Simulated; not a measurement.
# VS2 under changes of volume

One of the cells (18.528 Å³/atom); the others are scaled copies at fixed shape and fractional positions:

```
CELL_PARAMETERS angstrom
3.18782 0.00000 0.00000
-1.59391 2.76073 0.00000
0.00000 0.00000 12.63174
ATOMIC_POSITIONS crystal
V 0.33333 0.66667 0.25000
V 0.66667 0.33333 0.75000
S 0.66667 0.33333 0.13277
S 0.33333 0.66667 0.63277
S 0.66667 0.33333 0.36723
S 0.33333 0.66667 0.86723
```

The cell comes from a database or a generator and needn't be the stable form of this composition.

```yaml
Program: an electronic-structure code
Functional: PBE
Potentials_or_basis: built-in PAW
Cutoff: "420 eV (not typed: the program's choice for these potentials)"
k_mesh: 10 × 10 × 2
Occupations: fermi-dirac, width 0.05 eV
Spin: collinear spin, ferromagnetic start
Starting_moments: "[2.0, 2.0, 0.0, 0.0, 0.0, 0.0] μB"
```

```csv
volume (Å³/atom),energy over the lowest point (meV/atom),pressure (GPa),moment (μB per cell),largest force (eV/Å)
17.416,24.45,6.9,1.49,0.819
17.787,10.87,4.5,1.63,0.538
18.157,?,?,?,?
18.528,0.00,0.1,1.75,0.024
18.899,1.89,-1.8,1.78,0.210
19.269,8.05,-3.5,1.81,0.426
19.640,17.94,-5.0,1.84,0.623
```

Question: What does the run at 18.157 Å³/atom give?

Answer: Energy over the lowest point 2.85 meV/atom; pressure 2.2 GPa; moment 1.71 μB per cell; largest force 0.273 eV/Å.

Worked out: A Birch-Murnaghan fit of order 3 (a polynomial in V^(-2/3)) to the other rows has its minimum at 18.56 Å³/atom with B0 = V·E''(V) = 100 GPa and B' = 3.8 at fixed shape and positions, which overstates the stiffness. It gives 2.88 meV/atom at 18.157 Å³/atom, against the run's 2.85, and -dE/dV = 2.3 GPa, against 2.2. A parabola through the other rows of the moment, of slope 0.193 μB per Å³/atom there, gives 1.68 μB, against the run's 1.71.

Energies are extrapolated to zero smearing.

Caveats: this functional lacks dispersion, which binds the layers, so the pressure and a relaxed spacing across them are unreliable.

Run times: 7 timed runs behind this (PBE single point; inputs of 6 atoms) took 8.2 to 11 s of wall time each (median 8.9 s), on 2 threads of Arm Neoverse V1. Launch command: `dft run input.yaml --threads 2 --pin off --max-ram 5120MiB --backend cpu --events-out ev --progress --plain --runs-dir out`. The hosts were shared, so the times are rough. The program was a development build.
